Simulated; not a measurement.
P2W:

```
CELL_PARAMETERS angstrom
1.58245 -5.57995 0.00000
1.58245 5.57995 0.00000
0.00000 0.00000 4.97320
ATOMIC_POSITIONS crystal
W 0.09314 0.90686 0.50000
W 0.90686 0.09314 0.00000
P 0.29800 0.70200 0.30030
P 0.70200 0.29800 0.80030
P 0.42990 0.57010 0.61670
P 0.57010 0.42990 0.11670
```

```yaml
Program: an electronic-structure code
Task: relaxation of cell and atoms
Functional: LDA
Potentials_or_basis: built-in PAW
Cutoff: "420 eV (not typed: the program's choice for these potentials)"
k_mesh: 9 × 9 × 6
Occupations: fermi-dirac, width 0.05 eV
Spin: no spin polarisation
```

At the start: volume 14.64 Å³/atom.

How do energy, volume and symmetry change on relaxing?

It ends after 6 steps and the volume is 14.27 Å³/atom (-2.5 %); space group Cmc2_1 (No. 36, to 0.05 Å).

The path:
```
step  energy change (eV)  largest force (eV/Å)  volume (Å³)
   1              0.0000                0.2418        87.83
   2             -0.0270                0.1589        84.37
   3             -0.0404                0.0280        85.64
   4             -0.0406                0.0116        85.61
   5             -0.0406                0.0065        85.59
   6             -0.0399                0.0064        85.59
```

Final structure:
```cif
data_structure
_symmetry_space_group_name_H-M 'P 1'
_symmetry_Int_Tables_number 1
_cell_length_a 5.7577
_cell_length_b 5.7577
_cell_length_c 4.9283
_cell_angle_alpha 90.000
_cell_angle_beta 90.000
_cell_angle_gamma 148.407
_cell_volume 85.59
loop_
_atom_site_label
_atom_site_type_symbol
_atom_site_fract_x
_atom_site_fract_y
_atom_site_fract_z
_atom_site_occupancy
W1 W 0.09324 0.90676 0.50018 1
W2 W 0.90676 0.09324 0.00018 1
P1 P 0.29705 0.70295 0.29932 1
P2 P 0.70295 0.29705 0.79932 1
P3 P 0.42995 0.57005 0.61750 1
P4 P 0.57005 0.42995 0.11750 1
```

Caveat: the plane-wave basis is chosen anew once the cell has moved, so the energies of steps on either side of that aren't comparable; the PAW data sets come from PBE, with cores solved anew for the run's functional, which leaves a small shift of forces and pressure.

Timing: a run of the LDA cell relaxation behind this (6 atoms in its input) took 72 s (wall time) on 2 threads of Arm Neoverse V2, with a peak memory of 0.48 GiB. Launch command: `dft run input.yaml --threads 2 --pin off --max-ram 5632MiB --backend cpu --events-out ev --progress --plain --runs-dir out`. The host was shared, so the time is rough. The program was a development build.
